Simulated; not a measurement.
Runs of the program on SiOs. Symmetry: Pm-3m, No. 221, cubic system. Conventional cell: a = 2.938 Å, b = 2.938 Å, c = 2.938 Å, α = 90.00°, β = 90.00°, γ = 90.00°. Os (site symmetry m-3m) has 8 Si at 2.54 Å as nearest neighbours. Si (site symmetry m-3m) is surrounded by 8 Os at 2.54 Å. The cell comes from a database or a generator and needn't be the stable form of this composition.

```tsv
task	level	potentials or basis	U	cell	k mesh	cutoff (eV)	smearing	driver	hubbard projectors	double counting	other keys	gap on the mesh (eV)	pressure (GPa)	relaxed volume (Å³/atom)
relaxation of cell and atoms	r2SCAN+rVV10	built-in PAW	-	relaxed	9 × 9 × 9	500	fermi-dirac 0.15 eV	chain	-	-	-	-	0.0	12.60
relaxation of cell and atoms	r2SCAN+rVV10	built-in PAW	-	relaxed	9 × 9 × 9	500	fermi-dirac 0.15 eV	-	-	-	-	-	0.0	12.60
density of states	HISS	built-in PAW accurate	-	as given	6 × 6 × 6	700	fermi-dirac 0.05 eV	chain	-	-	-	none	-7.3	-
computed Hubbard U	LDA+U	JTH PAW	Os d U = 1 eV	as given	8 × 8 × 8	600	methfessel-paxton 0.1 eV	chain	all-electron-atomic	fll (the default)	-	-	-18.3	-
electrostatic potential	PBEsol	PseudoDojo PBEsol	-	as given	9 × 9 × 9	1007	tetrahedron	chain	-	-	scf.lower_state_search = standard	none	(a)	-
```

Alike in all rows: no spin polarisation.

Question: Fill in the values left out.

Answer: (a) -1.3.

Caveats: the PAW data sets were made with another functional, which shifts forces and pressure a little (some runs); the thresholds are loose for stress (some runs); the plane-wave basis is chosen anew once the cell has moved, so the energies of steps on either side of that aren't comparable (some runs); the PAW data sets come from PBE, with cores solved anew for the run's functional, which leaves a small shift of forces and pressure (some runs); the U is typed as a test and isn't derived for this compound (some runs); with tetrahedron occupations forces and stress needn't match the slope of the energy (some runs).

A k mesh can miss the band edges, and the runs leave out spin-orbit coupling on Os.

A gap of «none» marks a metal or a gap under the smearing width.

The runs don't all hold the same shells in valence.

Runs at the PBE level aren't shown here.

Time and hardware: 5 timed runs behind this (inputs of 2 atoms) needed 2 to 43 s of wall time each (median 5.6 s), on 2 threads of Arm Neoverse V2. The hosts were shared, and the program was a development build.
